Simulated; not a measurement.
## LuSe, one cell by several methods

```
Lu Se
1.0
     0.00000    2.78800    2.78800
     2.78800    0.00000    2.78800
     2.78800    2.78800    0.00000
Lu Se
1 1
Cartesian
  0.0000 0.0000 0.0000
  2.7880 2.7880 2.7880
```

Atoms are numbered in the order listed.

The cell is COD entry 1538176, as deposited and not checked against the literature; nothing was relaxed.

No spin–orbit coupling, which matters for the heavy atoms here.

All numbers are computed: DFT, r2SCAN, PAW with the program's default frozen-core files, scalar-relativistic; DFT, r2SCAN, all-electron LAPW, scalar-relativistic.

For PAW: a Γ-centred 9×9×9 k mesh, Fermi–Dirac smearing of 0.02 eV, cutoff 500 eV, no spin polarisation; the PAW files were made with PBE, and the program remakes their frozen cores for this functional. LAPW targets a basis error of 1 meV/atom. The runs share mesh, smearing and spin set-up. Plane-wave (PAW) pressures include the program's estimate of the Pulay term.

Stress and pressure are positive in compression.

Levels count from the Fermi level.

| quantity | PAW | LAPW |
| --- | --- | --- |
| pressure (GPa) | 1.54 | 1.52 |
| highest filled level at W (eV) | -5.968 | -5.982 |
| lowest empty level at W (eV) | 0.974 | 0.974 |
| highest filled level at K (eV) | -0.692 | -0.692 |
| lowest empty level at K (eV) | 2.696 | 2.696 |
| highest filled level at Γ (eV) | -0.276 | -0.276 |

PAW's pressure differs from the LAPW value by +0.03 GPa.

Timing: of two timed runs behind this (inputs of 2 atoms), the shorter took 8.3 s of wall time and the longer 18 s, on one thread (processor not recorded). The program was a development build.
